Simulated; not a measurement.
Calculated Ca-43 NMR of the central transition for Ca₃SiO₅

Cell: a Materials Project structure (computed, not necessarily an observed phase), taken as it stands.

Space group P6_3mc (No. 186); a = 7.2509, c = 5.5578 Å, γ = 120.00°.

| site | Wyckoff | site symmetry | x | y | z |
| --- | --- | --- | --- | --- | --- |
| Ca | 6c | .m. | 0.8490 | 0.6979 | 0.2657 |
| Si | 2b | 3m. | 0.6667 | 0.3333 | 0.7356 |
| O9 | 6c | .m. | 0.7907 | 0.5814 | 0.8356 |
| O10 | 2a | 3m. | 0.0000 | 0.0000 | 0.0244 |
| O13 | 2b | 3m. | 0.6667 | 0.3333 | 0.4346 |

One atom of each set is listed.

All values are calculated (DFT, r2SCAN, plane waves and PAW, scalar-relativistic, 500 eV cutoff, Γ-centred 4×4×4 k-points, Fermi–Dirac smearing 0.02 eV), not measured.

Ca-43 has I = 7/2 and Q = -40.80 mb (Pyykkö 2018); at 18.8 T its Larmor frequency is ν₀ = 53.9 MHz. Only the quadrupole interaction is simulated: positions count from each site's isotropic chemical shift, and J coupling is left out, as are shift anisotropy and dipolar coupling, which fast spinning averages.

Simulated pattern of one Ca site (fast magic-angle spinning, Gaussian broadening 0.02 kHz):

offset (kHz), height and a bar:
```
  -0.8766          0 
  -0.8477          1 
  -0.8187          8 ##
  -0.7898          8 ###
  -0.7608          9 ###
  -0.7319          9 ###
  -0.7029          9 ###
  -0.6740         12 ###
  -0.6451         26 ########
  -0.6161         30 #########
  -0.5872         32 ##########
  -0.5582         35 ###########
  -0.5293         39 ############
  -0.5004         46 ##############
  -0.4714         76 #######################
  -0.4425        100 ##############################
  -0.4135         75 ######################
  -0.3846         68 ####################
  -0.3556         67 ####################
  -0.3267         68 ####################
  -0.2978         74 ######################
  -0.2688         93 ############################
  -0.2399         86 ##########################
  -0.2109         66 ####################
  -0.1820         58 #################
  -0.1530         52 ################
  -0.1241         48 ##############
  -0.0952         45 #############
  -0.0662         42 #############
  -0.0373         30 #########
  -0.0083          2 
   0.0206          0
```

**Question.** Which |C_Q| and η does the pattern imply?

**Answer.** The pattern spans 0.806 kHz before broadening and its centre of gravity is at -0.347 kHz, which fixes P_Q; the places of the horns and steps fix η. That gives P_Q = 2.71 MHz, |C_Q| = 2.60 MHz and η = 0.50. The sign of C_Q can't be read from the pattern.

The largest force is 0.4 eV/Å, so the atoms aren't at the calculated equilibrium and relaxing them would move these values.

The run took 75 s of wall time (75 s of CPU time) and 0.99 GiB at its peak, on 1 thread of Arm Neoverse V1 (aarch64; 8 cores open to the job, memory cap 2.5 GiB, no GPU), a shared host with a load of 1.2 a core.
